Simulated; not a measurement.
Input and command of a calculation (plane waves; scalar-relativistic PAW potentials unless the input names others):

```yaml
crystal:
  lattice:
    - [1.5925883332, 6.4363691201, 7.4383206521]
    - [-6.3703533327, -1.8389626057, 7.4383206521]
    - [4.7777649996, -4.5974065144, 7.4383206521]
  atoms:
    - { symbol: Mo, position: [0.0800201372, 0.6882209203, 0.2327326648] }
    - { symbol: Mo, position: [1.0005635063, 0.9927157303, 0.9989072926] }
    - { symbol: Mo, position: [0.1576725264, 0.380260929, 0.4630374333] }
    - { symbol: Mo, position: [0.3117599348, 0.7667726807, 0.9257648379] }
    - { symbol: Mo, position: [0.387978578, 0.4579162576, 0.1550783246] }
    - { symbol: Mo, position: [0.5437602649, 0.8440096953, 0.6188198107] }
    - { symbol: Mo, position: [0.7729015728, 0.9203550682, 0.3097113076] }
    - { symbol: Mo, position: [0.2346494373, 0.0731433913, 0.6951678823] }
    - { symbol: Mo, position: [0.4665221424, 0.15094778, 0.3868166442] }
    - { symbol: Mo, position: [0.620112879, 0.5348966788, 0.8479614327] }
    - { symbol: Mo, position: [0.6924739668, 0.2240869226, 0.0756234853] }
    - { symbol: Mo, position: [0.8507040681, 0.6120039749, 0.5415835858] }
    - { symbol: Mo, position: [0.9238448398, 0.3008034644, 0.7675351741] }
    - { symbol: S, position: [0.4854086046, 0.0952350149, 0.6383835211] }
    - { symbol: S, position: [0.4068428657, 0.4008508315, 0.4044915244] }
    - { symbol: S, position: [0.5633328813, 0.7856628218, 0.8700454282] }
    - { symbol: S, position: [0.7155625088, 0.1706440577, 0.3233494137] }
    - { symbol: S, position: [0.7949867069, 0.8635731271, 0.5604754046] }
    - { symbol: S, position: [0.9412222585, 0.2414654699, 0.0162854227] }
    - { symbol: S, position: [0.1721606113, 0.3225630475, 0.7137007365] }
    - { symbol: S, position: [0.6386413782, 0.4724023582, 0.0973830043] }
    - { symbol: S, position: [0.8704031312, 0.5485302853, 0.7906229973] }
    - { symbol: S, position: [0.0223237822, 0.938882689, 0.2472212216] }
    - { symbol: S, position: [0.1006077786, 0.6296726178, 0.4819035417] }
    - { symbol: S, position: [0.2482866029, 0.0158133454, 0.9454581538] }
    - { symbol: S, position: [0.3294323343, 0.7070865732, 0.1756683009] }
    - { symbol: S, position: [0.3465347716, 0.9521016949, 0.4974371706] }
    - { symbol: S, position: [0.2680375707, 0.2589096845, 0.2651658314] }
    - { symbol: S, position: [0.4223821194, 0.6467827542, 0.7269207321] }
    - { symbol: S, position: [0.5721881939, 0.0264130949, 0.1910631491] }
    - { symbol: S, position: [0.6518573145, 0.7226260367, 0.4215968752] }
    - { symbol: S, position: [0.798703747, 0.0989398232, 0.8737681824] }
    - { symbol: S, position: [0.038692561, 0.1803511669, 0.5697505513] }
    - { symbol: S, position: [0.4946920281, 0.3389403246, 0.9551668151] }
    - { symbol: S, position: [0.7261704058, 0.4162500913, 0.6472467539] }
    - { symbol: S, position: [0.8801098826, 0.7949319354, 0.1137570838] }
    - { symbol: S, position: [0.958666092, 0.4903517434, 0.343098749] }
    - { symbol: S, position: [0.1160052493, 0.8724270358, 0.8012341948] }
    - { symbol: S, position: [0.190111322, 0.5682858609, 0.0337226367] }
    - { symbol: Cu, position: [0.6910133653, 0.991128327, 0.7660864959], spin: 2.0 }
  host:
    lattice:
      - [1.5925883332, 0.9194813029, 7.4383206521]
      - [-1.5925883332, 0.9194813029, 7.4383206521]
      - [0.0, -1.8389626057, 7.4383206521]
    atoms:
      - { symbol: Mo, position: [0.9997777381, 0.9997777381, 0.9997777381] }
      - { symbol: S, position: [0.4031332036, 0.4031332036, 0.4031332036] }
      - { symbol: S, position: [0.2630900582, 0.2630900582, 0.2630900582] }
total_charge: 1
basis:
  ecutwfc: 420
  xc_grid: 2
kpoints:
  mp_grid: { grid: [2, 2, 2], shift: [0.5, 0.5, 0.5] }
hamiltonian:
  xc: pbe
  hubbard: { sites: [{ species: S, l: f, u_eff: 4.0 }] }
scf:
  occupations: { method: gaussian, width: 0.01 }
  max_iter: 60
output:
  forces: true
  eigenvalues: true
magnetization:
  spin_polarized: true
```

```bash
dft run input.yaml --threads 4 --pin off --max-ram 10240MiB --backend cpu --events-out ev --progress --plain --runs-dir out
```

Task: Will this input run?

Result: The program refuses it, because of a U on a shell that isn't there (hamiltonian.hubbard: not typed → {"sites": [{"species": "S", "l": "f", "u_eff": 4.0}]}). Without that key it is accepted.

Abridged log:
```
Error: inconsistent input (hamiltonian.hubbard.sites[].l, hamiltonian.hubbard.sites[].shell): the file of S doesn't list 4f, and it can't be added: PBE doesn't bind the shell 4f of the free atom, whose level lies at +1.13 eV. Type an atom or ion with it (hamiltonian.pseudopotentials.projection_atoms), take another file or name another shell
```